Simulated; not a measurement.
Crystal: In2SbAs.

```
Sb In As
1.0
     2.26983    1.31049    7.40137
    -2.26983    1.31049    7.40137
     0.00000   -2.62098    7.40137
Sb In As
1 2 1
Direct
  0.62469 0.62469 0.62469
  0.49513 0.49513 0.49513
  0.00491 0.00491 0.00491
  0.12526 0.12526 0.12526
```

The cell comes from a database or a generator and needn't be the stable form of this composition.

Base run:

- Program: an electronic-structure code
- Functional: PBEsol
- Potentials or basis: all-electron LAPW, scalar-relativistic
- Cutoff: 247 eV (chosen from the basis error)
- Basis error allowed: 0.002 eV/atom
- k mesh: 7 × 7 × 7
- Occupations: fermi-dirac, width 0.05 eV
- Spin: no spin polarisation

Its results: pressure -2.2 GPa; largest force 0.027 eV/Å.

Question: The run is repeated on the same cell with these changes: functional from PBEsol to r2SCAN. What comes out?

Answer: Pressure -1.7 GPa; largest force 0.045 eV/Å.

Wall-clock times with 4 atoms in the input: PBEsol band structure, 1.7 min; r2SCAN band structure, 1.9 min. They ran on 2 threads of AMD EPYC 7R43 (Zen 3). The times give a sense of scale, and aren't a controlled comparison. The hosts were shared, and the program was a development build.
